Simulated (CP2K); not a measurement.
Moving the choice of potentials or basis in BiTe

```xyz
2
Lattice="4.5750 0.0000 0.0000 2.2875 3.9620 0.0000 2.2875 1.3207 3.7355" Properties=species:S:1:pos:R:3 pbc="T T T"
Bi    0.0000    0.0000    0.0000
Te    4.5750    2.6414    1.8677
```

Kept alike: task single point; functional PBE; k mesh 7 × 7 × 7; occupations fermi-dirac, width 0.05 eV; no spin polarisation. Program: CP2K. The mesh is that of the run's cell of 2 atoms. No spin-orbit coupling.

| choice of potentials or basis | pressure (GPa) |
| --- | --- |
| GTH_POTENTIALS Bi GTH-PBE-q5, Te GTH-PBE-q6; DZVP-MOLOPT-SR-GTH basis | 1.49 |
| GTH_POTENTIALS Bi GTH-PBE-q5, Te GTH-PBE-q6; TZVP-MOLOPT-SR-GTH basis | 1.39 |
| POTENTIAL_UZH Bi GTH-PBE-q5, Te GTH-PBE-q6; DZVP-MOLOPT-PBE-GTH basis | 1.48 |
| POTENTIAL_UZH Bi GTH-PBE-q5, Te GTH-PBE-q6; TZV2P-MOLOPT-PBE-GTH basis | 1.11 |
| POTENTIAL_UZH Bi GTH-PBE-q5, Te GTH-PBE-q6; TZVP-MOLOPT-PBE-GTH basis | 1.48 |
| POTENTIAL_UZH Bi GTH-PBE-q5, Te GTH-PBE-q6; ccGRB-D basis | 2.89 |

Pressure is positive in compression. For a metal such a mesh leaves the last digits unconverged. Runs of this series that gave no sound value for these columns are left out.

Problem. What does the choice of potentials or basis change here?

Solution. The pressure runs from 1.11 (POTENTIAL_UZH Bi GTH-PBE-q5, Te GTH-PBE-q6; TZV2P-MOLOPT-PBE-GTH basis) to 2.89 GPa (POTENTIAL_UZH Bi GTH-PBE-q5, Te GTH-PBE-q6; ccGRB-D basis).

All six settings put the cell under compression, so at this fixed geometry each favours some expansion, but the size of that push depends on the basis. The ccGRB-D result, 2.89 GPa, stands well apart from the MOLOPT values. Since the potentials carry the same labels throughout the UZH set, the spread there points to the orbital basis rather than the ionic cores.

Within that set, going from DZVP to TZVP leaves the pressure at 1.48 GPa, whereas TZV2P lowers it to 1.11 GPa. Extra polarisation functions let the Bi and Te valence p orbitals deform towards their neighbours. If the energy gained grows as the atoms approach, the outward pressure falls, which probably explains the drop. The short-range sets show a smaller decrease from DZVP to TZVP, so radial flexibility may also matter somewhat. The high ccGRB-D value suggests a different volume dependence of the basis-set error, not a physically stiffer bond. Because every row keeps the Bi 5d shell in the core, the spread says nothing about the error from freezing it.

Run times: 6 timed runs behind this (PBE single point; inputs of 2 atoms) took 15 to 45 s of wall time each (median 17 s), on one thread of Arm Neoverse V1. Launch command: `OMP_NUM_THREADS=1 cp2k.psmp -i bite_scf.inp -o bite_scf.out`. The hosts were shared, so the times are rough.
